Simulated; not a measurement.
WS2: Re on a W site

Method: DFT PBE+D3(BJ), scalar-relativistic, plane waves, PAW. Settings: 420 eV cutoff, 1×1×1 k-mesh, Gaussian smearing of 0.01 eV, collinear spin.

Host crystal, relaxed:

```yaml
crystal:
  lattice:
    - [3.15972, 0.00000, 0.00000]
    - [-1.57986, 2.73639, 0.00000]
    - [0.00000, 0.00000, 16.93947]
  atoms:
    - { symbol: W, position: [0.33333, 0.66667, 0.00000] }
    - { symbol: S, position: [0.66667, 0.33333, 0.90696] }
    - { symbol: S, position: [0.66667, 0.33333, 0.09304] }
```

Supercell of 63 atoms, rows in host cell vectors: 1 -4 0; -5 -1 0; 0 0 -1. Atoms relax at the host's cell, keeping the symmetry that the supercell leaves at the site. The cell is small, so energies carry finite-size errors of tenths of an eV. The zone centre alone is far too coarse a mesh for this cell, so the numbers show that error and aren't the defect's converged properties. The host's Kohn–Sham gap is 1.92 eV.

Spin-orbit coupling is left out, which matters for the bands and energies of heavy elements. Starting moments were lost in some runs.

Defect: Re on a W site, charge 0.

Command:

```bash
dft run input.yaml --threads 4 --pin off --max-ram 10240MiB --backend cpu --events-out ev --progress --plain --runs-dir out
```

The input:

```yaml
crystal:
  lattice:
    - [9.4791500826, -10.9455797038, 0.0]
    - [-14.2187251239, -2.7363949259, 0.0]
    - [0.0, 0.0, -16.939467192]
  atoms:
    - { symbol: Re, position: [0.619047619, 0.8571428571, 0.0], spin: 2.0 }
    - { symbol: W, position: [0.380952381, 0.8095238095, 0.0] }
    - { symbol: W, position: [0.1428571429, 0.7619047619, 0.0] }
    - { symbol: W, position: [0.9047619048, 0.7142857143, 0.0] }
    - { symbol: W, position: [0.6666666667, 0.6666666667, 0.0] }
    - { symbol: W, position: [0.4285714286, 0.619047619, 0.0] }
    - { symbol: W, position: [0.1904761905, 0.5714285714, 0.0] }
    - { symbol: W, position: [0.9523809524, 0.5238095238, 0.0] }
    - { symbol: W, position: [0.7142857143, 0.4761904762, 0.0] }
    - { symbol: W, position: [0.4761904762, 0.4285714286, 0.0] }
    - { symbol: W, position: [0.2380952381, 0.380952381, 0.0] }
    - { symbol: W, position: [0.0, 0.3333333333, 0.0] }
    - { symbol: W, position: [0.7619047619, 0.2857142857, 0.0] }
    - { symbol: W, position: [0.5238095238, 0.2380952381, 0.0] }
    - { symbol: W, position: [0.2857142857, 0.1904761905, 0.0] }
    - { symbol: W, position: [0.0476190476, 0.1428571429, 0.0] }
    - { symbol: W, position: [0.8095238095, 0.0952380952, 0.0] }
    - { symbol: W, position: [0.5714285714, 0.0476190476, 0.0] }
    - { symbol: W, position: [0.3333333333, 0.0, 0.0] }
    - { symbol: W, position: [0.0952380952, 0.9523809524, 0.0] }
    - { symbol: W, position: [0.8571428571, 0.9047619048, 0.0] }
    - { symbol: S, position: [0.7142857143, 0.8095238095, 0.0930373795] }
    - { symbol: S, position: [0.4761904762, 0.7619047619, 0.0930373795] }
    - { symbol: S, position: [0.2380952381, 0.7142857143, 0.0930373795] }
    - { symbol: S, position: [0.0, 0.6666666667, 0.0930373795] }
    - { symbol: S, position: [0.7619047619, 0.619047619, 0.0930373795] }
    - { symbol: S, position: [0.5238095238, 0.5714285714, 0.0930373795] }
    - { symbol: S, position: [0.2857142857, 0.5238095238, 0.0930373795] }
    - { symbol: S, position: [0.0476190476, 0.4761904762, 0.0930373795] }
    - { symbol: S, position: [0.8095238095, 0.4285714286, 0.0930373795] }
    - { symbol: S, position: [0.5714285714, 0.380952381, 0.0930373795] }
    - { symbol: S, position: [0.3333333333, 0.3333333333, 0.0930373795] }
    - { symbol: S, position: [0.0952380952, 0.2857142857, 0.0930373795] }
    - { symbol: S, position: [0.8571428571, 0.2380952381, 0.0930373795] }
    - { symbol: S, position: [0.619047619, 0.1904761905, 0.0930373795] }
    - { symbol: S, position: [0.380952381, 0.1428571429, 0.0930373795] }
    - { symbol: S, position: [0.1428571429, 0.0952380952, 0.0930373795] }
    - { symbol: S, position: [0.9047619048, 0.0476190476, 0.0930373795] }
    - { symbol: S, position: [0.6666666667, 1.0, 0.0930373795] }
    - { symbol: S, position: [0.4285714286, 0.9523809524, 0.0930373795] }
    - { symbol: S, position: [0.1904761905, 0.9047619048, 0.0930373795] }
    - { symbol: S, position: [0.9523809524, 0.8571428571, 0.0930373795] }
    - { symbol: S, position: [0.7142857143, 0.8095238095, 0.9069626205] }
    - { symbol: S, position: [0.4761904762, 0.7619047619, 0.9069626205] }
    - { symbol: S, position: [0.2380952381, 0.7142857143, 0.9069626205] }
    - { symbol: S, position: [0.0, 0.6666666667, 0.9069626205] }
    - { symbol: S, position: [0.7619047619, 0.619047619, 0.9069626205] }
    - { symbol: S, position: [0.5238095238, 0.5714285714, 0.9069626205] }
    - { symbol: S, position: [0.2857142857, 0.5238095238, 0.9069626205] }
    - { symbol: S, position: [0.0476190476, 0.4761904762, 0.9069626205] }
    - { symbol: S, position: [0.8095238095, 0.4285714286, 0.9069626205] }
    - { symbol: S, position: [0.5714285714, 0.380952381, 0.9069626205] }
    - { symbol: S, position: [0.3333333333, 0.3333333333, 0.9069626205] }
    - { symbol: S, position: [0.0952380952, 0.2857142857, 0.9069626205] }
    - { symbol: S, position: [0.8571428571, 0.2380952381, 0.9069626205] }
    - { symbol: S, position: [0.619047619, 0.1904761905, 0.9069626205] }
    - { symbol: S, position: [0.380952381, 0.1428571429, 0.9069626205] }
    - { symbol: S, position: [0.1428571429, 0.0952380952, 0.9069626205] }
    - { symbol: S, position: [0.9047619048, 0.0476190476, 0.9069626205] }
    - { symbol: S, position: [0.6666666667, 1.0, 0.9069626205] }
    - { symbol: S, position: [0.4285714286, 0.9523809524, 0.9069626205] }
    - { symbol: S, position: [0.1904761905, 0.9047619048, 0.9069626205] }
    - { symbol: S, position: [0.9523809524, 0.8571428571, 0.9069626205] }
  host:
    lattice:
      - [3.1597166942, 0.0, 0.0]
      - [-1.5798583471, 2.7363949259, 0.0]
      - [0.0, 0.0, 16.939467192]
    atoms:
      - { symbol: W, position: [0.3333333333, 0.6666666667, 0.0] }
      - { symbol: S, position: [0.6666666667, 0.3333333333, 0.9069626205] }
      - { symbol: S, position: [0.6666666667, 0.3333333333, 0.0930373795] }
basis:
  ecutwfc: 420
  xc_grid: 2
kpoints:
  mp_grid: { grid: [1, 1, 1], shift: [0.0, 0.0, 0.0] }
hamiltonian:
  xc: pbe
  dispersion: d3bj
scf:
  occupations: { method: gaussian, width: 0.01 }
output:
  forces: true
  stress: false
  eigenvalues: true
  populations: true
  charged_corrections:
    defect_position: [0.61904762, 0.85714286, 0.0]
    epsilon: [[5.6101, 0.0, 0.0], [0.0, 5.6101, 0.0], [0.0, 0.0, 1.4325]]
magnetization:
  spin_polarized: true
relax:
  adjacent_minimum: "off"
  f_tol: 0.025
  max_steps: 45
```

From the output:

```
Warning: RAYON_NUM_THREADS=4 ignored (pool sized by the plan → 4); use --threads N
Crystal: 63 atoms, lattice volume = 3075.714 Å³
Basis set: ecut = 420 eV, 60117 PW (Γ), exchange–correlation on 200×200×240 points (8 copies of the dense FFT grid, shifted against one another)
Bands: 338, of which v1, the nominal top of the filled ones, is band 274 counted from 1 (273 counted from 0)
Symmetry: 6 space group operations
Space group: P-6 (ITA 174), of the structure as read, at distance tolerance 1.5e-4 Å
k-points: 1
relax step   1: F+E_penalty+E_count = -256520.79534031 eV  Δ(F+E_penalty+E_count) = +0.000e0 eV  max|allowed force component| = 2.791e-1 eV/Å  Δτ_max = 0.0000 Å
relax step   2: F+E_penalty+E_count = -256520.80530696 eV  Δ(F+E_penalty+E_count) = -9.967e-3 eV  max|allowed force component| = 2.986e-1 eV/Å  Δτ_max = 0.0395 Å
relax step   3: F+E_penalty+E_count = -256520.83480700 eV  Δ(F+E_penalty+E_count) = -2.950e-2 eV  max|allowed force component| = 2.526e-2 eV/Å  Δτ_max = 0.0215 Å
relax step   4: F+E_penalty+E_count = -256520.83482453 eV  Δ(F+E_penalty+E_count) = -1.753e-5 eV  max|allowed force component| = 3.218e-2 eV/Å  Δτ_max = 0.0029 Å
relax step   5: F+E_penalty+E_count = -256520.83510972 eV  Δ(F+E_penalty+E_count) = -2.852e-4 eV  max|allowed force component| = 2.387e-3 eV/Å  Δτ_max = 0.0013 Å
SCF converged after 7 iterations
Free energy (F): -256520.835110 eV
E sigma→0 (E₀):  -256520.835110 eV
Fermi energy:    2.126298 eV
```

The relaxation gained 0.04 eV in 5 steps. It took 2.4 min on 4 threads of Intel(R) Xeon(R) 6975P-C (Granite Rapids), with other jobs on the host, peak memory 5.7 GiB.